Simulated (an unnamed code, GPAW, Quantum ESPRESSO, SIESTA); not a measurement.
# One calculation of NbRu, 4 ways

```xyz
2
Lattice="2.3289 -1.6371 0.0000 2.3289 1.6371 0.0000 -0.0145 0.0000 4.2371" Properties=species:S:1:pos:R:3 pbc="T T T"
Ru    2.3217    0.0000    2.1185
Nb    0.0000    0.0000    0.0000
```

The cell comes from a database or a generator and needn't be the stable form of this composition.

Alike in all runs: task band structure; functional PBEsol; k mesh 10 × 10 × 6; occupations fermi-dirac, width 0.05 eV; no spin polarisation; no spin-orbit coupling. Pressure is positive in compression and, in plane waves, holds the error of the finite cutoff.

```tsv
program and potentials	plane-wave cutoff (eV)	notes	pressure (GPa)
Quantum ESPRESSO, GBRV 1.5 PBEsol	612	-	-10.71
SIESTA, files PseudoDojo sr-pbesol-0.4.1-standard, DZP (energy shift 0.003 Ry; two zetas on semicore shells)	-	atomic basis	-7.77
GPAW, PAW data sets generated for this functional	600	-	-10.81
unnamed code, all-electron LAPW, scalar-relativistic	-	-	-10.23
```

The pressure spans -10.81 (GPAW, PAW data sets generated for this functional) to -7.77 GPa (SIESTA, files PseudoDojo sr-pbesol-0.4.1-standard, DZP (energy shift 0.003 Ry; two zetas on semicore shells)), with all-electron results at -10.23. The cell lies far from this level's equilibrium. The pressure on the cell as given of SIESTA, files PseudoDojo sr-pbesol-0.4.1-standard, DZP (energy shift 0.003 Ry; two zetas on semicore shells) lies far from the others; the cause wasn't traced. Rows in atomic bases carry the error of their basis and grid, which can be large.

The functional is the same throughout but for its coding, so the spread measures potentials, basis and numerics; runs on potential files found faulty are left out.

Wall-clock times with 2 atoms in the input: PBEsol band structure in the unnamed code, 67 s on one thread, on Arm Neoverse V1 or Arm Neoverse V2. The times give a sense of scale. The hosts were shared, so the times are rough. The unnamed code was a development build. The version of Quantum ESPRESSO was 7.5.
